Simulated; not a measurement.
# One run on TiAu (P-6m2): stretched by 5 % along z at fixed volume; spin–orbit coupling, moments along [001]

All numbers below come from DFT, PBE, all-electron LAPW, Dirac equation with spin-orbit coupling.

Command: `dft run input.yaml --threads 3 --pin off --max-ram 6144MiB --backend cpu --events-out ev --progress --plain --runs-dir out`

The folder start holds the state saved by an earlier run of the same cell, from which the iterations begin.

```yaml
crystal:
  lattice:
    - [2.9145020752, 0.0, 0.0]
    - [-1.4572510376, 2.5240328366, 0.0]
    - [0.0, 0.0, 4.7817189]
  atoms:
    - { symbol: Ti, position: [0.0, 0.0, 0.0], spin: 0.5, spin_axis: [0.0, 0.0, 1.0] }
    - { symbol: Au, position: [0.3333333333, 0.6666666667, 0.5] }
magnetization:
  noncollinear: true
  spin_orbit: true
kpoints:
  mp_grid: { grid: [10, 10, 5] }
scf:
  occupations: { method: fermi_dirac, width: 0.025 }
  convergence: { dr2_threshold: 1.0e-08 }
  max_iter: 60
  lower_state_search: "off"
hamiltonian:
  xc: pbe
  pseudopotentials: { kind: all_electron, lapw: { basis_error: 2.5e-05 } }
output:
  eigenvalues: false
  hubbard: { sites: [{ species: Ti, l: d }, { species: Au, l: d }] }
checkpoint:
  write: state
  compress: false
  write_every: 100000
  read: start
```

Output:

```
Warning: checkpoint.read: spin treatment differs: saved collinear, current noncollinear; the saved charge density seeds this run and the saved magnetisation is carried along the axis that this deck's starting moments share; the saved density holds an absolute magnetisation of 7.1e-1 μB; saved orbitals and DFT+U occupations are not carried
settings of this run that can trade accuracy for cost: output.eigenvalues: false. Do not mix this run's numbers with those of runs without the same settings; the input reference describes each key
Ti: projections on atomic orbitals take those of the free atom 1s2 2s2 2p6 3s2 3p6 3d2 4s2, of charge +0.00 (hamiltonian.pseudopotentials.projection_atoms)
Au: projections on atomic orbitals take those of the free atom 1s2 2s2 2p6 3s2 3p6 3d10 4s2 4p6 4d10 4f14 5s2 5p6 5d10 6s1, of charge +0.00 (hamiltonian.pseudopotentials.projection_atoms)
LAPW: plane waves up to 9.495 Å⁻¹, error target 2.5e-5 eV per atom; Dirac's equation on spinors; Ti in spheres of 1.457 Å, 12 of its electrons in bands; Au in spheres of 1.457 Å, 43 of its electrons in bands (how accurate: hamiltonian.pseudopotentials.lapw.basis_error, Limitations)
Engine: dft
Pseudopotentials: kind: all_electron
Pseudopotential: Ti, LAPW, valence charge 12, lapw/all_electron/dirac/gaussian/Ti, Dirac's equation, gaussian nucleus
Pseudopotential: Au, LAPW, valence charge 43, lapw/all_electron/dirac/gaussian/Au, Dirac's equation, gaussian nucleus
Functional definition: PBE
  parameter kappa = 0.804
  parameter beta = 0.06672455060314922
  exchange = pbe_x(kappa = kappa, mu = beta*pi^2/3)
  correlation = pbe_c(beta = beta)
Crystal: 2 atoms, lattice volume = 35.176 Å³
Basis set: ecut = 343.52510637945375 eV, 537 PW (Γ), exchange–correlation at level 2
Bands: 66, of which v1, the nominal top of the filled ones, is band 55 counted from 1 (54 counted from 0)
Symmetry: 6 space group operations + 6 with time reversal
Magnetic group: BNS 187.213 (UNI 1443), of the structure as read, at distance tolerance 3.3e-5 Å
k-points: 66 of 500 (time reversal used)
Non-local potential: Ti, projectors of the file, none
Non-local potential: Au, projectors of the file, none
Initial density: read from a saved state, or passed on in memory by an earlier SCF of this step, an earlier step, the calling program or the single point that the run made first
Starting moments: Σ|m| = 0.5 μB on 1 of 2 sites; this step starts from the density that it was given
Initial wavefunctions: plane waves of lowest kinetic energy (no species holds an atomic orbital)
Functional: x = pbe(κ = 0.804, μ = 0.2195149727645171), c = pbe(β = 0.06672455060314922)
[...]
Absolute magnetization: 0.6863 μB (∫|m|)
  site 0: m = (-0.0000, -0.0000, +0.5643) μB, |m| = 0.5643 μB  (R = 1.46 Å)
  site 1: m = (-0.0000, -0.0000, +0.0292) μB, |m| = 0.0292 μB  (R = 1.46 Å)
Free energy (F): -541446.390509 eV
Harris-Foulkes:  -541446.390509 eV  (|F-HF|=0.00e0)
Internal energy: -541446.387788 eV  (E = F + TS)
E sigma→0 (E₀):  -541446.389149 eV
Entropy (-TS):   -0.002721 eV (-1.360 meV/atom)
Fermi energy:    19.107500 eV
--- Per-component energies (eV) ---
  E_band       = -4212.162592
  E_kinetic    = 618394.210317
  E_xc         = -11093.454611
  E_electrostatic = -1148747.143495  (all electrons and nuclei)
  E_smearing   = -0.002721  (= −TS)
  E_closure    = 0.000000  (closes the sum)
  E_atoms      = -541435.941873  (free atoms, spherical and without spin; not in F)
  Σ components = -541446.390509   (vs F -541446.390509, Δ=0.00e0)
  Basis errors (estimates in eV, not in F): energy 3.8e-6 per atom: plane waves 2.6e-6 (1.3e-6 summed), levels above the bands 3.6e-86, relativity 1.7e-8, radial functions 1.1e-6, core shells 1.9e-8; eigenvalues (radial functions only) 2.2e-8; not estimated: angular momenta, meshes, grids; target (lapw.basis_error) 2.5e-5; muffin-tin radii Ti 1.457 Å, Au 1.457 Å
--- Occupation matrices: 2 shells (Löwdin-built; ε = 2.00e-2, provisional) ---
  Ti0 d_3D: site group D3h (-6m2)
  Ti0 d_3D spinor Tr n = 2.9953  λ = 0.193 0.230 0.234 0.268 0.272 0.318 0.318 0.327 0.413 0.422  [z2 1.00 E1/2(1.00) | 2× x2-y2 0.50 E5/2(0.50) | 2× xz 0.50 E1/2(0.50) | 3× xz 0.33 E1/2(0.67) | 2× x2-y2 0.50 E5/2(0.50)]
  Au1 d_5D: site group D3h (-6m2)
  Au1 d_5D spinor Tr n = 9.5822  λ = 0.931 0.933 0.947 0.947 0.956 0.957 0.972 0.973 0.983 0.984  [10× z2 0.20 E1/2(0.40)]
  Tr n, λ and their labels are of the run-group-symmetrised matrices; stabiliser: 12 of 24 elements of G0×{1,Θ} (closed), max defect 3.5e-15 at τ = 4.2e-3
settings of this run that can trade accuracy for cost: output.eigenvalues: false. Do not mix this run's numbers with those of runs without the same settings; the input reference describes each key
```

occupations.tsv:

```
# site	symbol	l	channel	k	occupation	cluster	real_ylm_label	real_ylm_weight	cubic_label	cubic_weight	pseudocubic_irrep	site_irrep	w_site_irrep	cell_site_irrep	w_cell_site_irrep
# projection_atom_Ti: 1s2 2s2 2p6 3s2 3p6 3d2 4s2
# projection_atom_Au: 1s2 2s2 2p6 3s2 3p6 3d10 4s2 4p6 4d10 4f14 5s2 5p6 5d10 6s1
# site_irrep/w_site_irrep = the cluster's dominant irrep under the shell's site group (Mulliken, in the setting of the per-shell frame z, x; double-valued rows on a spinor block under rep=spin_orbital) and its weight, the cluster's purity; - without a site group
# cell_site_irrep/w_cell_site_irrep = the same under the site's group on the run's cell, the crystal's operations that keep its lattice, with its own per-shell comment where it differs; - as there, and where that group is no smaller or either group is refused
# basis = Löwdin-built
# labels = run-group-symmetrised matrices
# epsilon = 0.02 provisional = true under_converged = false
# stabiliser = 12/24 closed max_defect = 3.483e-15 tolerance = 0.0042426
# site 0 Ti l=2_3D: orbit=0, site group D3h (-6m2), |G|=12, z=[0.000000, 0.000000, 1.000000], x=[0.866025, -0.500000, 0.000000], rep=spin_orbital
0	Ti	2_3D	spinor	0	0.193021	0	z2	0.9988	z2	0.9988	-	E1/2	1.0000	-	-
0	Ti	2_3D	spinor	1	0.230455	1	x2-y2	0.5000	x2-y2	0.5000	-	E5/2	0.5000	-	-
0	Ti	2_3D	spinor	2	0.234356	1	x2-y2	0.5000	x2-y2	0.5000	-	E5/2	0.5000	-	-
0	Ti	2_3D	spinor	3	0.267573	2	xz	0.4992	xz	0.4992	-	E1/2	0.5000	-	-
0	Ti	2_3D	spinor	4	0.272200	2	xz	0.4992	xz	0.4992	-	E1/2	0.5000	-	-
0	Ti	2_3D	spinor	5	0.317572	3	xz	0.3336	xz	0.3336	-	E1/2	0.6667	-	-
0	Ti	2_3D	spinor	6	0.317990	3	xz	0.3336	xz	0.3336	-	E1/2	0.6667	-	-
0	Ti	2_3D	spinor	7	0.327157	3	xz	0.3336	xz	0.3336	-	E1/2	0.6667	-	-
0	Ti	2_3D	spinor	8	0.412584	4	x2-y2	0.4999	x2-y2	0.4999	-	E5/2	0.5000	-	-
0	Ti	2_3D	spinor	9	0.422379	4	x2-y2	0.4999	x2-y2	0.4999	-	E5/2	0.5000	-	-
# Tr n = 2.995286
# site 1 Au l=2_5D: orbit=1, site group D3h (-6m2), |G|=12, z=[0.000000, 0.000000, 1.000000], x=[0.866025, -0.500000, 0.000000], rep=spin_orbital
1	Au	2_5D	spinor	0	0.930618	0	z2	0.2000	z2	0.2000	-	E1/2	0.4000	-	-
1	Au	2_5D	spinor	1	0.932704	0	z2	0.2000	z2	0.2000	-	E1/2	0.4000	-	-
1	Au	2_5D	spinor	2	0.947052	0	z2	0.2000	z2	0.2000	-	E1/2	0.4000	-	-
1	Au	2_5D	spinor	3	0.947401	0	z2	0.2000	z2	0.2000	-	E1/2	0.4000	-	-
1	Au	2_5D	spinor	4	0.955856	0	z2	0.2000	z2	0.2000	-	E1/2	0.4000	-	-
1	Au	2_5D	spinor	5	0.956989	0	z2	0.2000	z2	0.2000	-	E1/2	0.4000	-	-
1	Au	2_5D	spinor	6	0.972146	0	z2	0.2000	z2	0.2000	-	E1/2	0.4000	-	-
1	Au	2_5D	spinor	7	0.972764	0	z2	0.2000	z2	0.2000	-	E1/2	0.4000	-	-
1	Au	2_5D	spinor	8	0.983024	0	z2	0.2000	z2	0.2000	-	E1/2	0.4000	-	-
1	Au	2_5D	spinor	9	0.983687	0	z2	0.2000	z2	0.2000	-	E1/2	0.4000	-	-
# Tr n = 9.582242
```

Site moments (μB): Ti1 (0.00, 0.00, 0.56); Au2 (0.00, 0.00, 0.03). Cell moment 0.68 μB.

The runs typed with the search for lower states off end where their start leads. None of this fixes the real material's magnetic order: only patterns that fit the cell were computed, at zero temperature, with a functional that can overstate moments.

It took 3.5 min on 3 threads of Arm Neoverse V2, on a shared host, peak memory 1.7 GiB.
